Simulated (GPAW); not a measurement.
Crystal: Ta.

```
Ta
1.0
     2.90037    0.00000    0.00000
    -1.45019    2.51180    0.00000
     0.00000    0.00000    5.16627
Ta
2
Direct
  0.33333 0.66667 0.25000
  0.66667 0.33333 0.75000
```

This isn't the form of Ta at room conditions, which is bcc.

* Program: GPAW 26.7.0
* Task: relaxation of cell and atoms
* Functional: PBEsol
* Dispersion: D3(BJ)
* Potentials or basis: PAW data sets generated in the run's folder for this functional
* Cutoff: 600 eV
* Basis: pw
* k mesh: 9 × 9 × 5
* Occupations: fermi-dirac, width 0.05 eV
* Spin: no spin polarisation

At the start: pressure -12.8 GPa; volume 18.82 Å³/atom.

Task: Where does the relaxation end?

Result: Over 6 steps the energy falls by 53.7 meV/atom and the volume is 17.58 Å³/atom (-6.6 %); space group P6_3/mmc (No. 194, to 0.05 Å).

The path:
```tsv
step	energy change (eV)	largest force (eV/Å)	pressure (GPa)	volume (Å³)
1	0.0000	0.0000	-12.79	37.64
2	-0.0762	0.0001	-7.18	36.44
3	-0.1069	0.0001	0.53	35.07
4	-0.1071	0.0000	0.01	35.15
5	-0.1071	0.0000	-0.03	35.16
6	-0.1073	0.0000	-0.03	35.17
```

Final structure:
```xyz
2
Lattice="2.8280 0.0000 0.0000 -1.4140 2.4491 0.0000 0.0000 0.0000 5.0771" Properties=species:S:1:pos:R:3 pbc="T T T"
Ta    0.0000    1.6328    1.2693
Ta    1.4140    0.8164    3.8078
```

Caveat: the real-space grid changes only in steps as the cell moves; pairwise dispersion overbinds metals, which lowers pressure and volume.

Timing: the PBEsol+D3(BJ) cell relaxation behind this (2 atoms in its input) took 2 min (wall time) on one thread of Arm Neoverse V2. The host was shared with other jobs, which can slow a run.
